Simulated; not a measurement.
This is a relaxation of cell and atoms with the program on an 8-atom cell of Zn₃CdS₄ (P1) from a materials database; the level of theory is PBEsol. It starts from a supercell of the PBEsol minimum, slightly strained and with each coordinate displaced at random by about 0.15 Å.

```yaml
crystal:
  lattice:
    - [5.4876067585, -0.0194961341, 0.0938601169]
    - [-0.0194961341, 5.5091378989, 0.0358440737]
    - [0.0938601169, 0.0358440737, 5.4963482263]
  atoms:
    - { symbol: Zn, position: [-0.0449619663, 0.4860074466, 0.5197018512] }
    - { symbol: Zn, position: [0.5230964674, 0.0434163768, 0.4834785783] }
    - { symbol: Zn, position: [0.4940348456, 0.4822599391, -0.0753028813] }
    - { symbol: Cd, position: [-0.0073605363, 0.0081623423, -0.0041296322] }
    - { symbol: S, position: [0.2606656793, 0.2341026943, 0.2659852789] }
    - { symbol: S, position: [0.6978751629, 0.7408448729, 0.2926678592] }
    - { symbol: S, position: [0.2334928726, 0.6976527679, 0.7092245457] }
    - { symbol: S, position: [0.6856568453, 0.2889400536, 0.7719657982] }
kpoints:
  mp_grid: { grid: [4, 4, 4] }
hamiltonian:
  xc: pbesol
scf:
  occupations: { method: fermi_dirac, width: 0.05 }
relax:
  f_tol: 0.01
  cell: {}
  max_steps: 120
```

The trajectory has 7 recorded frames, each with fractional positions and then forces in eV/Å along x, y and z. The last, and any step after a large change of cell, is solved on a basis re-selected at its cell; pressure is positive in compression.

Step 1: energy 0.0 meV/atom from step 1, largest force component 10.845 eV/Å, pressure +8.35 GPa; a = 5.488 Å, b = 5.509 Å, c = 5.497 Å, α = 89.26°, β = 88.04°, γ = 90.40°
```
Zn 0.9550 0.4860 0.5197     0.391   0.154  -1.145
Zn 0.5231 0.0434 0.4835    -0.366  -0.685   0.606
Zn 0.4940 0.4823 0.9247    -9.791   9.672   8.665
Cd 0.9926 0.0082 0.9959    -0.071  -0.966   0.096
S  0.2607 0.2341 0.2660    -1.216   1.403  -0.571
S  0.6979 0.7408 0.2927     1.000  -0.600  -1.348
S  0.2335 0.6977 0.7092    -0.193   1.867   0.878
S  0.6857 0.2889 0.7720    10.246 -10.845  -7.181
```

Step 2: energy -418.4 meV/atom from step 1, largest force component 2.939 eV/Å, pressure +2.92 GPa; a = 5.497 Å, b = 5.459 Å, c = 5.444 Å, α = 89.72°, β = 88.85°, γ = 90.25°
```
Zn 0.9652 0.4962 0.5141     0.205  -0.076  -0.643
Zn 0.5143 0.0303 0.4750    -0.447  -0.467   0.552
Zn 0.4802 0.4873 0.9443    -2.659   2.417   2.939
Cd 0.9912 0.9878 0.0039    -0.116   0.000   0.181
S  0.2455 0.2479 0.2647    -0.386   0.968  -0.240
S  0.7114 0.7363 0.2676     0.051  -0.581  -0.413
S  0.2271 0.7264 0.7286     0.573   0.638  -0.197
S  0.7076 0.2691 0.7654     2.780  -2.900  -2.178
```

**Question.** Estimate where the relaxation ends.

**Answer.**
Step 3: energy -519.4 meV/atom from step 1, largest force component 1.301 eV/Å, pressure +1.45 GPa; a = 5.450 Å, b = 5.453 Å, c = 5.448 Å, α = 89.82°, β = 89.95°, γ = 90.19°
```
Zn 0.9781 0.5019 0.5025     0.049  -0.035  -0.237
Zn 0.4887 0.0066 0.4871    -0.239  -0.231   0.328
Zn 0.4862 0.4847 0.9772    -0.918   0.904   1.301
Cd 0.9819 0.9928 0.9970    -0.055   0.083   0.032
S  0.2420 0.2581 0.2617    -0.160   0.309  -0.192
S  0.7127 0.7352 0.2608     0.071  -0.216  -0.210
S  0.2418 0.7325 0.7351     0.173   0.359  -0.131
S  0.7110 0.2697 0.7423     1.078  -1.174  -0.891
```

Step 4: energy -543.0 meV/atom from step 1, largest force component 0.025 eV/Å, pressure +0.58 GPa; a = 5.356 Å, b = 5.510 Å, c = 5.510 Å, α = 90.02°, β = 90.01°, γ = 89.93°
```
Zn 0.9801 0.4987 0.4960    -0.007  -0.020  -0.001
Zn 0.4810 0.9973 0.4950    -0.003  -0.013   0.006
Zn 0.4793 0.4967 0.9955     0.014   0.011  -0.012
Cd 0.9810 0.9986 0.9958    -0.022  -0.025   0.000
S  0.2429 0.2600 0.2586    -0.008   0.009  -0.007
S  0.7177 0.7348 0.2570     0.010   0.022  -0.017
S  0.2430 0.7356 0.7328     0.003   0.003   0.017
S  0.7176 0.2597 0.7327     0.012   0.013   0.014
```

Step 5: energy -544.5 meV/atom from step 1, largest force component 0.004 eV/Å, pressure -0.04 GPa; a = 5.470 Å, b = 5.476 Å, c = 5.476 Å, α = 90.00°, β = 89.99°, γ = 90.01°
```
Zn 0.9802 0.4979 0.4954     0.001  -0.004   0.000
Zn 0.4803 0.9976 0.4955    -0.001   0.000  -0.001
Zn 0.4803 0.4975 0.9955    -0.002   0.003  -0.001
Cd 0.9804 0.9979 0.9954    -0.001  -0.003   0.000
S  0.2427 0.2600 0.2579    -0.001  -0.001   0.000
S  0.7180 0.7353 0.2577     0.000   0.004  -0.002
S  0.2426 0.7353 0.7331     0.001   0.001   0.004
S  0.7179 0.2600 0.7331     0.003  -0.001   0.000
```

Step 6: energy -544.5 meV/atom from step 1, largest force component 0.000 eV/Å, pressure 0.00 GPa; a = 5.473 Å, b = 5.473 Å, c = 5.473 Å, α = 90.00°, β = 90.00°, γ = 90.00°
```
Zn 0.9803 0.4977 0.4954     0.000   0.000   0.000
Zn 0.4803 0.9977 0.4955     0.000   0.000   0.000
Zn 0.4803 0.4977 0.9955     0.000   0.000   0.000
Cd 0.9803 0.9977 0.9954     0.000   0.000   0.000
S  0.2427 0.2600 0.2578     0.000   0.000   0.000
S  0.7180 0.7353 0.2578     0.000   0.000   0.000
S  0.2427 0.7353 0.7331     0.000   0.000   0.000
S  0.7180 0.2600 0.7331     0.000   0.000   0.000
```

Step 7: energy -544.4 meV/atom from step 1, largest force component 0.000 eV/Å, pressure 0.00 GPa; a = 5.473 Å, b = 5.473 Å, c = 5.473 Å, α = 90.00°, β = 90.00°, γ = 90.00°
```
Zn 0.9803 0.4977 0.4954     0.000   0.000   0.000
Zn 0.4803 0.9977 0.4955     0.000   0.000   0.000
Zn 0.4803 0.4977 0.9955     0.000   0.000   0.000
Cd 0.9803 0.9977 0.9954     0.000   0.000   0.000
S  0.2427 0.2600 0.2578     0.000   0.000   0.000
S  0.7180 0.7353 0.2578     0.000   0.000   0.000
S  0.2427 0.7353 0.7331     0.000   0.000   0.000
S  0.7180 0.2600 0.7331     0.000   0.000   0.000
```

The walk took 6 steps and changed the volume by -1.3 %. The last SCF, on a fresh basis, lies 544 meV an atom below the first. Final cell: it is cubic, P-43m (No. 215); a = 5.473 Å in the conventional setting, 20.49 Å³ an atom. Around Zn lie 4 S at 2.33 Å; around Cd lie 4 S at 2.49 Å; around S lie 3 Zn at 2.33 Å and 1 Cd at 2.49 Å.

Command: `dft run input.yaml --threads 4 --pin off --max-ram 4608MiB --backend cpu --events-out ev --progress --plain --runs-dir out`. It took 51 s on 4 threads of Arm Neoverse V1 (shared host); peak host memory 0.6 GiB.

Calculated for a static, non-magnetic cell.
